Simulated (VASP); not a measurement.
Set up this calculation in VASP 6.6.1, as the native input.

```
Task                   : single point
Functional             : PBE
Potentials or basis    : VASP PAW PBE potentials, release 64 (Se, Ti_sv)
Cutoff                 : 520 eV
k mesh                 : 9 × 9 × 5
Occupations            : gaussian, width 0.029 eV
Spin                   : no spin polarisation
Further INCAR settings : ALGO = Fast; EDIFF = 1e-07; NBANDS = 19
```

The structure of TiSe2 lies in POSCAR:

```
TiSe2
1.0
    3.5360000000      0.0000000000      0.0000000000
   -1.7680000000      3.0622658278      0.0000000000
    0.0000000000      0.0000000000      6.0040000000
Se Ti
2 1
Direct
    0.6666666667      0.3333333333      0.7448000000
    0.3333333333      0.6666666667      0.2552000000
    0.0000000000      0.0000000000      0.0000000000
```

The input as run:

INCAR

```
ALGO     = Fast           # electronic algorithm
EDIFF    = 1E-7           # SCF threshold, eV
ENCUT    = 520            # plane-wave cutoff, eV
GGA      = PE             # functional
ISIF     = 2              # what is computed and relaxed
ISMEAR   = 0              # smearing method
LASPH    = True           # aspherical terms in the spheres
LCHARG   = False          # write CHGCAR
LREAL    = False          # projectors in reciprocal space
LWAVE    = False          # write WAVECAR
NBANDS   = 19             # bands
NELM     = 80             # most SCF steps
PREC     = Accurate       # precision mode
SIGMA    = 0.028999999999999998 # smearing width, eV
```

KPOINTS

```
k-points
0
Gamma
  9 9 5
```

Potentials or basis: VASP PAW PBE potentials, release 64 (Se, Ti_sv).

Run with:

```console
$ cat potpaw_PBE.64/Se/POTCAR potpaw_PBE.64/Ti_sv/POTCAR > POTCAR
$ mpirun -np 1 vasp_std > vasp.out
```

Results of the run:

The pressure is 1.5 GPa. The largest force is 0.090 eV/Å and the band gap on the k mesh is none (metal or under the smearing width).

Caveat: this functional lacks dispersion, which binds the layers, so the pressure and a relaxed spacing across them are unreliable.

It took 2.3 min on 1 thread of Intel(R) Xeon(R) Platinum 8375C CPU @ 2.90GHz (Ice Lake), with other jobs on the host, peak memory 0.22 GiB.
